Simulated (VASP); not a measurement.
# Al2O3 (Corundum) (R-3c) in VASP: further runs

The runs below take Al2O3 (Corundum) through single point, with LDA.

Everything below comes from runs of VASP 6.6.1. Logs are shortened: lines on timing, memory, paths and dates and some standing lists are left out, and cuts for length are marked.

**1. The undisturbed crystal**

Symmetry: R-3c, No. 167, trigonal system. Conventional cell: a = 4.760 Å, b = 4.760 Å, c = 12.996 Å, α = 90.00°, β = 90.00°, γ = 120.00°. Al (site symmetry 3) has 6 O at 1.85 to 1.97 Å as nearest neighbours. Around O (site symmetry 2) lie 4 Al at 1.85 to 1.97 Å.

**2. Single point, LDA**

Contents of INCAR:

```
SYSTEM = Al2O3
PREC = Accurate
ENCUT = 340
EDIFF = 1E-7
ISMEAR = 0
SIGMA = 0.05
LREAL = .FALSE.
LASPH = .TRUE.
NELM = 100
ALGO = Normal
ISIF = 2
LWAVE = .FALSE.
LCHARG = .FALSE.
GGA = CA
NBANDS = 35
ADDGRID = .FALSE.
```

Contents of KPOINTS:

```
regular mesh
0
G
  6 6 6
  0 0 0
```

Contents of POSCAR:

```
Al2O3
1.0
    2.3802500000      1.3742379782      4.3318666667
   -2.3802500000      1.3742379782      4.3318666667
    0.0000000000     -2.7484759565      4.3318666667
Al O
4 6
Direct
    0.8509570000      0.8228870000      0.8617310000
    0.6817220000      0.6319010000      0.6541060000
    0.1464030000      0.1326120000      0.1555620000
    0.3642150000      0.3677450000      0.3250590000
    0.0351870000      0.7505890000      0.4441950000
    0.7459800000      0.4555880000      0.0458930000
    0.4256180000      0.0697280000      0.7641460000
    0.9449050000      0.2597530000      0.5552120000
    0.2512150000      0.5423300000      0.9572070000
    0.5580380000      0.9244940000      0.2414880000
```

Potentials or basis: VASP PAW LDA potentials, release 64 (Al, O).

Run with:

```
$ cat potpaw_LDA.64/Al/POTCAR potpaw_LDA.64/O/POTCAR > POTCAR
$ mpirun -np 1 vasp_std > vasp.out
```

OUTCAR:

```text
SYSTEM = Al2O3
   PREC = Accurate
   ENCUT = 340
   EDIFF = 1E-7
   ISMEAR = 0
   LREAL = .FALSE.
   LASPH = .TRUE.
   NELM = 100
   ISIF = 2
   GGA = CA

 Found    112 irreducible k-points:

 Following reciprocal coordinates:
            Coordinates               Weight
  0.000000  0.000000  0.000000      1.000000
  0.166667  0.000000  0.000000      2.000000
  0.000000  0.166667  0.000000      2.000000
  0.000000  0.000000  0.166667      2.000000
  0.333333 -0.000000 -0.000000      2.000000
 -0.000000  0.333333 -0.000000      2.000000
   k-points           NKPTS =    112   k-points in BZ     NKDIM =    112   number of bands    NBANDS=     35
   number of dos      NEDOS =    301   number of ions     NIONS =     10
   total plane-waves  NPLWV =  32768
   dimension x,y,z NGX =    32 NGY =   32 NGZ =   32
   dimension x,y,z NGXF=    64 NGYF=   64 NGZF=   64
   ions per type =               4   6
   NGX,Y,Z   is equivalent  to a cutoff of  10.37, 10.37, 10.37 a.u.
   NGXF,Y,Z  is equivalent  to a cutoff of  20.74, 20.74, 20.74 a.u.
 SYSTEM =  Al2O3
   PREC   = accura    normal or accurate (medium, high low for compatibility)
   ISTART =      0    job   : 0-new  1-cont  2-samecut
   ICHARG =      2    charge: 1-file 2-atom 10-const
   ISPIN  =      1    spin polarized calculation?
   LNONCOLLINEAR =      F non collinear calculations
   LSORBIT =      F    spin-orbit coupling
   LASPH  =      T    aspherical Exc in radial PAW
   ENCUT  =  340.0 eV  24.99 Ry    5.00 a.u.   7.71  7.71  7.71*2*pi/ulx,y,z
   NELM   =    100;   NELMIN=  2; NELMDL= -5     # of ELM steps
   EDIFF  = 0.1E-06   stopping-criterion for ELM
   LREAL  =      F    real-space projection
   EDIFFG = 0.1E-05   stopping-criterion for IOM
   NSW    =      0    number of steps for IOM
   IBRION =     -1    ionic relax: 0-MD 1-quasi-New 2-CG
   NFREE  =      0    steps in history (QN), initial steepest desc. (CG)
   ISIF   =      2    stress and relaxation
   ISYM   =      2    0-nonsym 1-usesym 2-fastsym
   POTIM  = 0.5000    time-step for ionic-motion
   TEBEG  =    0.0;   TEEND  =   0.0 temperature during run
   PSTRESS=    0.0 pullay stress
   NELECT =      48.0000    total number of electrons
   NUPDOWN=      -1.0000    fix difference up-down
   EMIN   =  10.00;   EMAX   =-10.00  energy-range for DOS
   EFERMI =   0.00;   METHOD = LEGACY
   ISMEAR =     0;   SIGMA  =   0.05  broadening in eV -4-tet -1-fermi 0-gaus
   EFERMI_NEDOS =   21; number of points for ismear=-14 and -15
   IALGO  =     38    algorithm
   IMIX   =      4    mixing-type and parameters
     AMIX     =   0.40;   BMIX     =  1.00
     AMIX_MAG =   1.60;   BMIX_MAG =  1.00
  volume/ion in A,a.u.               =       8.50        57.37
  Fermi-wavevector in a.u.,A,eV,Ry     =   1.353064  2.556920 24.909299  1.830782
  Thomas-Fermi vector in A             =   2.480350
   LORBIT       =      0    0 simple, 1 ext, 2 COOP (PROOUT), +10 PAW based schemes
   GGA     = CA    functional components
   LHFCALC =     F    Hartree Fock is set to
   AEXX    =    0.0000 exact exchange contribution
   IVDW    =     0    specifies the selected vdW correction
   LEPSILON=     F    determine dielectric tensor
   LRPA    =     F    only Hartree local field effects (RPA)
 non-spin polarized calculation
 Gauss-broadening in eV      SIGMA  =   0.05
  energy-cutoff  :      340.00
  volume of cell :       85.02
 maximum number of plane-waves:      1240
   NGX = 15   NGY = 15   NGZ = 15

 number of electron      48.0000010 magnetization

 Free energy of the ion-electron system (eV)
  ---------------------------------------------------
  ext. energy  EPLUGINS =         0.00000000
  ---------------------------------------------------
  free energy    TOTEN  =       -82.30071330 eV

  energy without entropy =      -82.30071330  energy(sigma->0) =      -82.30071330

 E-fermi :   6.5096     XC(G=0): -12.1440

 val. band max:        6.2102654434   @ k =   0.0000   0.0000   0.0000
 cond. band min:      11.8134489407   @ k =   0.0000   0.0000   0.0000
 fundamental gap:      5.6031834973
 Fermi energy:         6.5096229484

 k-point     1 :       0.0000    0.0000    0.0000
  band No.  band energies     occupation
      1     -13.6075      2.00000
      2     -11.4925      2.00000
      3     -11.0225      2.00000
      4     -10.3143      2.00000
      5      -9.8880      2.00000
      6      -9.7701      2.00000
[... 27 lines left out ...]
     34      19.4146      0.00000
     35      19.8631      0.00000

 k-point     2 :       0.1667    0.0000    0.0000
  band No.  band energies     occupation
      1     -13.4812      2.00000
      2     -11.5723      2.00000
      3     -11.0484      2.00000
      4     -10.3734      2.00000
      5      -9.9424      2.00000
      6      -9.8158      2.00000
[... 27 lines left out ...]
     34      19.1862      0.00000
     35      19.6083      0.00000

 k-point     3 :       0.0000    0.1667    0.0000
  band No.  band energies     occupation
      1     -13.4858      2.00000
      2     -11.5529      2.00000
      3     -11.0630      2.00000
      4     -10.3766      2.00000
      5      -9.9366      2.00000
      6      -9.8147      2.00000
[... 27 lines left out ...]
     34      19.0091      0.00000
     35      19.6622      0.00000

 k-point     4 :       0.0000    0.0000    0.1667
  band No.  band energies     occupation
      1     -13.4786      2.00000
      2     -11.6343      2.00000
      3     -10.9725      2.00000
      4     -10.3715      2.00000
      5      -9.9567      2.00000
      6      -9.8080      2.00000
[... 27 lines left out ...]
     34      18.7684      0.00000
     35      19.9642      0.00000

 k-point     5 :       0.3333   -0.0000   -0.0000
  band No.  band energies     occupation
      1     -13.1424      2.00000
      2     -11.8281      2.00000
      3     -11.1382      2.00000
      4     -10.4384      2.00000
      5     -10.0370      2.00000
      6      -9.9117      2.00000
[... 27 lines left out ...]
     34      18.7401      0.00000
     35      19.0301      0.00000

 k-point     6 :      -0.0000    0.3333   -0.0000
  band No.  band energies     occupation
      1     -13.1690      2.00000
      2     -11.7523      2.00000
      3     -11.1916      2.00000
      4     -10.4449      2.00000
      5     -10.0148      2.00000
      6      -9.9110      2.00000
[... 27 lines left out ...]
     34      18.5691      0.00000
     35      19.1754      0.00000

 [... further k-points ...]
[... 5 lines left out ...]
  --------------------------------------------------------------------------------------
  -------------------------------------------------------------------------------------
  Total      -14.6495546    -11.6344013    -11.8925229      1.1920786      0.7006959     -1.2160897
  in kB     -276.0731375   -219.2521042   -224.1164457     22.4649075     13.2047238    -22.9173998
  external PRESSURE =    -239.8138958 kB  Pullay stress =       0.0000000 kB

 VOLUME and BASIS-vectors are now :
 -----------------------------------------------------------------------------
  energy-cutoff  :      340.00
  volume of cell :       85.02
      direct lattice vectors                 reciprocal lattice vectors
     2.380250000  1.374237978  4.331866667     0.210061968  0.121279334  0.076949121
    -2.380250000  1.374237978  4.331866667    -0.210061968  0.121279334  0.076949121
     0.000000000 -2.748475957  4.331866667     0.000000000 -0.242558668  0.076949121

 POSITION                                       TOTAL-FORCE (eV/Angst)
 -----------------------------------------------------------------------------------
      0.06681     -0.06819     10.98377        -1.188778      1.326862      2.875160
      0.11859      0.00744      8.52394        -2.693714     -0.084271     -3.828420
      0.03283     -0.04413      1.88253        -0.322322      0.031832      1.686219
     -0.00840      0.11247      4.57887         0.351799     -2.621432     -1.233151
     -1.70284     -0.14102      5.32807         0.340800      0.995291      1.758441
      0.69121      1.52510      5.40383         1.275745     -0.975425      0.170591
      0.84711     -1.41951      5.45595         1.292219      1.754029     -1.395184
      1.63083      0.12950      7.62352         1.728714     -0.504280     -1.492445
     -0.69293     -1.54034      7.58402        -0.340639      1.123014     -0.071860
     -0.87226      1.37363      7.46822        -0.443825     -1.045620      1.530649
 -----------------------------------------------------------------------------------
    total drift:                                0.000169      0.000485     -0.000555

  FREE ENERGIE OF THE ION-ELECTRON SYSTEM (eV)
  ---------------------------------------------------
  free  energy   TOTEN  =       -82.3007132998 eV

  energy  without entropy=      -82.3007132998  energy(sigma->0) =      -82.30071330
```

It took 3.7 min on 1 thread of Intel Xeon Platinum 8488C (Sapphire Rapids), shared host; peak memory 0.23 GiB.

The run converged, but a check on its numbers failed (symmetry, net force, bounds or a known fault of this set-up), so they aren't taken as properties of the crystal.

Caveat: the cutoff lies under the usual one of these potentials, so the numbers hold a large basis-set error.

**3. Single point, LDA**

Changes to INCAR since step 2:

```diff
@@ -2,3 +2,3 @@
 PREC = Accurate
-ENCUT = 340
+ENCUT = 460
 EDIFF = 1E-7
```

KPOINTS is that of step 2.

POSCAR is that of step 2.

Potentials or basis: VASP PAW LDA potentials, release 64 (Al, O).

Run with:

```
$ cat potpaw_LDA.64/Al/POTCAR potpaw_LDA.64/O/POTCAR > POTCAR
$ mpirun -np 1 vasp_std > vasp.out
```

Wall time 3.6 min (1 thread of Intel Xeon Platinum 8488C (Sapphire Rapids), shared host); peak memory 0.3 GiB.

The run converged, but some of its settings lie outside the range that counts as converged, so its numbers aren't taken as properties of the crystal.

Results:

```
Free energy            : -81.9199 eV
Pressure               : 0.3 GPa
Largest force          : 4.736 eV/Å
Band gap on the k mesh : 5.63 eV, direct
```

Caveat: the cutoff is under 1.25 times the usual one of these potentials, so pressure, stress and relaxed cells hold a basis-set (Pulay) error.

**4. Single point, LDA**

Changes to INCAR since step 3:

```diff
@@ -1,4 +1,4 @@
 SYSTEM = Al2O3
-PREC = Accurate
-ENCUT = 460
+PREC = Low
+ENCUT = 520
 EDIFF = 1E-7
```

KPOINTS is that of step 3.

POSCAR is that of step 3.

Run with:

```
$ cat potpaw_LDA.64/Al/POTCAR potpaw_LDA.64/O/POTCAR > POTCAR
$ mpirun -np 1 vasp_std > vasp.out
```

Wall time 3.2 min (1 thread of Intel Xeon Platinum 8488C (Sapphire Rapids), shared host); peak memory 0.29 GiB.

The run converged, but some of its settings lie outside the range that counts as converged, so its numbers aren't taken as properties of the crystal.

Results:

```
Free energy            : -81.9014 eV
Pressure               : 1.2 GPa
Largest force          : 4.734 eV/Å
Band gap on the k mesh : 5.62 eV, direct
```

**5. Single point, LDA**

Changes to INCAR since step 4:

```diff
@@ -1,3 +1,3 @@
 SYSTEM = Al2O3
-PREC = Low
+PREC = Accurate
 ENCUT = 520
@@ -6,3 +6,3 @@
 SIGMA = 0.05
-LREAL = .FALSE.
+LREAL = Auto
 LASPH = .TRUE.
```

KPOINTS is that of step 4.

POSCAR is that of step 4.

Run with:

```
$ cat potpaw_LDA.64/Al/POTCAR potpaw_LDA.64/O/POTCAR > POTCAR
$ mpirun -np 1 vasp_std > vasp.out
```

It took 9.2 min on 1 thread of Intel Xeon Platinum 8488C (Sapphire Rapids), shared host; peak memory 0.32 GiB.

The run converged, but some of its settings lie outside the range that counts as converged, so its numbers aren't taken as properties of the crystal.

Results:

| Property | Result |
| --- | --- |
| Free energy | -81.8989 eV |
| Pressure | 1.2 GPa |
| Largest force | 4.735 eV/Å |
| Band gap on the k mesh | 5.62 eV, direct |
